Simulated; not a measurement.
Write a Python script for the DFT code, driven from Python that makes a calculation of the elastic constants of Bi2Se3, space group R-3m. Use: PBE, PAW, cutoff 435 eV, 6×6×6 k-points, fixed occupations.

```cif
data_structure
_symmetry_space_group_name_H-M 'P 1'
_symmetry_Int_Tables_number 1
_cell_length_a 9.8405
_cell_length_b 9.8405
_cell_length_c 9.8405
_cell_angle_alpha 24.304
_cell_angle_beta 24.304
_cell_angle_gamma 24.304
_cell_volume 141.89
loop_
_atom_site_label
_atom_site_type_symbol
_atom_site_fract_x
_atom_site_fract_y
_atom_site_fract_z
_atom_site_occupancy
Bi1 Bi 0.40080 0.40080 0.40080 1
Bi2 Bi 0.59920 0.59920 0.59920 1
Se1 Se 0.00000 0.00000 0.00000 1
Se2 Se 0.21170 0.21170 0.21170 1
Se3 Se 0.78830 0.78830 0.78830 1
```

`run_elastic.py`
```python
'''Stiffness tensor and moduli of Bi2Se3.'''

import argparse

import dft as az
import numpy as np

parser = argparse.ArgumentParser(description='Stiffness tensor and moduli of Bi2Se3.')
parser.add_argument('--kgrid', type=int, nargs=3, required=True, help='k-point sampling')
args = parser.parse_args()

system = (
    az.Lattice.from_parameters(4.143, 4.143, 28.636, alpha=90, beta=90, gamma=120)
    .space_group(166)
    .atom('Bi', (2 / 3, 1 / 3, 0.734133))
    .atom('Se', (0.0, 0.0, 0.0))
    .atom('Se', (1 / 3, 2 / 3, 0.878367))
    .primitive()
)

setup = (
    system.calculation()
    .occupations(az.OccupationsMethod.FIXED)  # no smearing
    .basis(16 * az.Ha)
    .functional(az.Functional.PBE)
    .kpoints(*args.kgrid)  # the mesh must be finer for metals
)
done = setup.elastic('relaxed_ion', amplitude=0.005).run(threads=1, pin='off')
elastic = done.elastic

C = np.asarray(elastic.c_gpa)
for i in range(6):
    for j in range(i, 6):
        if abs(C[i, j]) > 0.05:
            print(f'C{i + 1}{j + 1} = {C[i, j]:.1f} GPa')
print('smallest eigenvalue of C:', round(elastic.stability.min_eigenvalue_gpa, 1), 'GPa; tensor positive definite:', elastic.stability.min_eigenvalue_gpa > 0)
# averaged moduli need a positive definite tensor
if elastic.stability.min_eigenvalue_gpa > 0:
    m = elastic.moduli
    print(f'K = {m.k_hill_gpa:.1f}, G = {m.g_hill_gpa:.1f}, E = {m.youngs_gpa:.1f} GPa, Poisson ratio {m.poisson:.3f}, K/G = {m.k_hill_gpa / m.g_hill_gpa:.2f}')
```

```console
$ python run_elastic.py --kgrid 6 6 6
C11 = 88.8 GPa
C12 = 27.8 GPa
C13 = 27.1 GPa
C14 = -12.7 GPa
C22 = 88.8 GPa
C23 = 27.1 GPa
C24 = 12.7 GPa
C33 = 46.0 GPa
C44 = 25.0 GPa
C55 = 25.0 GPa
C56 = -12.7 GPa
C66 = 30.5 GPa
smallest eigenvalue of C: 14.7 GPa; tensor positive definite: True
K = 41.0, G = 22.8, E = 57.6 GPa, Poisson ratio 0.266, K/G = 1.80
```

The Fermi level of a run with fixed occupations marks the highest occupied state on its mesh, not mid-gap. A positive definite tensor excludes instabilities under uniform strain alone; phonons elsewhere in the zone can still be imaginary. Spin-orbit coupling, which matters for elements this heavy, is left out. The structure is a deposited one; some such entries were measured under pressure or heat, so a shift against it needn't be the functional's error alone. The constants belong to the cell that was strained; where it wasn't relaxed first it may be under stress. Wall time of the script: 29 min on 1 thread of Arm Neoverse V1, on a shared host, peak memory 1.1 GiB.

(A comment or docstring line of the script was reworded after the run, the code is as it ran.)
